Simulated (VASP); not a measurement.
**Ti2O: equation of state with PBE**

The system is Ti2O.

```
CELL_PARAMETERS angstrom
2.91940 0.00000 0.00000
-1.45970 2.52827 0.00000
0.00000 0.00000 4.71300
ATOMIC_POSITIONS crystal
Ti 0.33333 0.66667 0.72126
Ti 0.66667 0.33333 0.27874
O 0.00000 0.00000 0.00000
```

```
Program             : VASP 6.6.1
Task                : equation of state
Functional          : PBE
Potentials or basis : VASP PAW PBE potentials, release 64 (Ti_sv, O)
Cutoff              : 520 eV
k mesh              : 10 × 10 × 6
Occupations         : fermi-dirac, width 0.05 eV
Spin                : no spin polarisation
```

The equilibrium volume is 12.31 Å³/atom (rough: see the caveat). The bulk modulus at fixed shape and positions is 181 GPa (rough).

Energy against volume, from the lowest point:
```csv
volume (Å³/atom),energy (meV/atom)
10.900,112.32
11.132,75.60
11.364,47.04
11.596,25.86
11.828,11.38
12.059,2.95
12.291,0.00
```

All runs of the series together: 4.7 min on 1 thread of AMD EPYC 9R45 (Zen 5) (shared host).

Caveat: the minimum lies near or beyond the end of the volumes run; the cell was scaled at fixed shape and fractional positions, which overstates the stiffness of a crystal with free parameters, most of all of layers and chains.
